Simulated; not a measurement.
The system is Bi2Te2Se.

```
Bi Te Se
1.0
     2.16097    1.24764   10.58557
    -2.16097    1.24764   10.58557
     0.00000   -2.49527   10.58557
Bi Te Se
2 2 1
Direct
  0.39172 0.39172 0.39172
  0.60828 0.60828 0.60828
  0.78040 0.78040 0.78040
  0.21960 0.21960 0.21960
  0.00000 0.00000 0.00000
```

The cell is a database's computed one.

Base run:

* Program: an electronic-structure code
* Functional: PBE
* Potentials or basis: built-in PAW
* Cutoff: 420 eV (not typed: the program's choice for these potentials)
* k mesh: 7 × 7 × 7
* Occupations: fermi-dirac, width 0.05 eV
* Spin: no spin polarisation

Its results: band gap on the k mesh 0.47 eV, direct; pressure 0.9 GPa; largest force 0.139 eV/Å.

Task: The run is repeated on the same cell with these changes: functional from PBE to RPBE. What comes out?

Result: Band gap on the k mesh 0.55 eV, direct; pressure 2.3 GPa; largest force 0.178 eV/Å.

RPBE binds less tightly than PBE, so the same cell stands under more pressure.

Caveats: spin-orbit coupling is left out, which as a rule narrows the gap of such compounds by several tenths of an eV; the PAW data sets come from PBE, with cores solved anew for the run's functional, which leaves a small shift of forces and pressure (some runs).

Wall times with 5 atoms in the input: PBE band structure, 47 s; RPBE band structure, 52 s. They ran on 2 threads of Intel Xeon at 2.5 GHz (Skylake/Cascade Lake). The times give a sense of scale, and aren't a controlled comparison. The hosts were shared, and the program was a development build.
